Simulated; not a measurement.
**YP: where the heat goes in a short trajectory**

All numbers below come from DFT PBEsol, scalar-relativistic, plane waves, PAW. The runs took a 420 eV cutoff, a shifted (0.5, 0.5, 0.5 steps) 2×2×2 mesh and Fermi–Dirac smearing (0.069 eV). The mesh is coarse. No spin polarisation.

16 atoms start on the lattice sites below (V = 370.3 Å³, 1.02 times the source cell's; static pressure -4.05 GPa, largest force component 0.00 eV/Å) with velocities drawn for 800 K; Langevin thermostat aiming at the same temperature, fixed cell, 42 steps of 6 fs.

```xyz
16
Lattice="5.6995 0.0000 5.6995 5.6995 5.6995 0.0000 0.0000 5.6995 5.6995" Properties=species:S:1:pos:R:3 pbc="T T T"
Y     2.8497    2.8497    2.8497
Y     5.6995    5.6995    2.8497
Y     5.6995    2.8497    5.6995
Y     8.5492    5.6995    5.6995
Y     2.8497    5.6995    5.6995
Y     5.6995    8.5492    5.6995
Y     5.6995    5.6995    8.5492
Y     8.5492    8.5492    8.5492
P     0.0000    0.0000    0.0000
P     2.8497    2.8497    0.0000
P     2.8497    0.0000    2.8497
P     5.6995    2.8497    2.8497
P     0.0000    2.8497    2.8497
P     2.8497    5.6995    2.8497
P     2.8497    2.8497    5.6995
P     5.6995    5.6995    5.6995
```

```
t (fs) T (K) kinetic energy (meV/atom) potential energy over the first frame (meV/atom) P with the kinetic part (GPa)
   0.0    750                       96.9                                               0.0                          -3.60
  18.0    625                       80.8                                              28.7                          -3.19
  36.0    912                      117.9                                              65.6                          -2.43
  54.0    588                       75.9                                              98.2                          -1.93
  72.0    671                       86.8                                             108.0                          -1.55
  90.0    974                      125.9                                              90.8                          -1.73
 108.0    798                      103.2                                              82.0                          -2.20
 126.0    760                       98.3                                             115.8                          -1.76
 144.0    733                       94.8                                             126.5                          -1.53
 162.0   1098                      142.0                                              80.8                          -2.04
 180.0    807                      104.4                                              90.0                          -1.96
 198.0    697                       90.1                                              90.0                          -1.90
 216.0    978                      126.4                                              92.9                          -1.71
 234.0    692                       89.5                                             104.4                          -1.78
 252.0    648                       83.8                                             112.3                          -1.53
```

T counts 3N degrees of freedom. Means over every step of the second half, not only the rows shown: T = 806 K, kinetic energy 104.2 meV/atom, potential energy 101.0 meV/atom, P = -1.79 GPa.

**Question.** Does the potential energy follow equipartition for harmonic vibrations?

**Answer.** In a harmonic crystal each vibration holds as much potential as kinetic energy on average; T is counted on all 3N degrees of freedom here, and the thermostat also drives the centre of mass, which has no potential energy, so the share is (N − 1)/N of the kinetic energy, 97.7 meV/atom. The run has 101.0, a ratio of 1.03. That is near one, as for a crystal vibrating about its sites. The time step adds a little: a Verlet scheme lowers a mode's mean kinetic energy against its potential energy by the factor 1 − (ωΔt)²/4. So short a run gives a rough mean.

**Question.** Split the rise of pressure into the kinetic part and the rest. Can a thermal Grüneisen parameter be estimated?

**Answer.** The program counts the kinetic part as N k_B T/V = 0.48 GPa. The pressure lies 2.26 GPa over the static one in all, so the forces add 1.78 GPa. For a harmonic mode with ω ∝ V^(−γ) and an amplitude that scales with the cell, the forces add (2γ − 2/3)U/V, which needs no equipartition; when U equals the kinetic energy K, this and the kinetic part 2K/(3V) sum to the Mie–Grüneisen γE_th/V. With U = N × 101.0 meV, γ = 1/3 + V ΔP_forces/(2U) = 1.61, for harmonic vibrations a mean over the modes weighted by their potential energy, for uniform scaling of the cell (in a layered or otherwise anisotropic crystal this differs from γ under hydrostatic pressure). Most solids fall between 1 and 3, and tetrahedral, framework and layered ones often lower; anharmonic motion and pressure swings in a cell of 16 atoms make this value uncertain by tenths or more.

Wall time of the runs with 16 atoms in the input: PBEsol single point, 1.7 s; PBEsol dynamics run, 2.6 min. They ran on 4 threads (processor not recorded). Launch command: `dft run input.yaml --threads 4 --pin off --max-ram 5120MiB --backend cpu --events-out ev --progress --plain --runs-dir out`. This isn't a like-for-like benchmark. The program was a development build.
